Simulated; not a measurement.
Method: DFT r2SCAN, scalar-relativistic, plane waves, PAW. Settings: cutoff 500 eV, Γ-centred meshes no coarser than 0.19 Å⁻¹ for metals and 0.3 Å⁻¹ for insulators (2π included), Gaussian smearing.

All energies are static (0 K, no zero-point motion). Larger cells and other orderings weren't all tried, so the list isn't exhaustive. The k mesh leaves about 4 meV/atom of noise in metals. No run is spin-polarised.

4 distinct structures were compared, and 3 of them are shown here.

Which of these relaxed structures of InAs is the lowest in energy?
A.

Space group Fd-3m:1 (No. 227). a = 7.112 Å, b = 7.112 Å, c = 7.112 Å, α = 90.00°, β = 90.00°, γ = 90.00°
```
atom  site  symmetry       x       y       z
  In    8a      -43m  0.5000  0.0000  0.5000
  As    8b      -43m  0.0000  0.0000  0.5000
```

B.

Space group F-43m (No. 216). a = 6.108 Å, b = 6.108 Å, c = 6.108 Å, α = 90.00°, β = 90.00°, γ = 90.00°
```csv
atom,site,symmetry,x,y,z
In,4a,-43m,0.0000,0.0000,0.0000
As,4c,-43m,0.2500,0.2500,0.2500
```

C.

Space group Fm-3m (No. 225). a = 5.684 Å, b = 5.684 Å, c = 5.684 Å, α = 90.00°, β = 90.00°, γ = 90.00°
```tsv
atom	site	symmetry	x	y	z
In	4b	m-3m	0.5000	0.0000	0.0000
As	4a	m-3m	0.0000	0.0000	0.0000
```

B. The F-43m (No. 216) one; the nearest of the others lies 242 meV/atom higher.

Cost: 10 of the runs behind this (r2SCAN cell relaxation; inputs of 2 to 4 atoms) needed 8.9 s to 11 min of wall time each (median 1.7 min), on one thread of various AMD EPYC, Arm Neoverse and Intel Xeon processors (where recorded). Some hosts were shared with other jobs. The program was a development build.
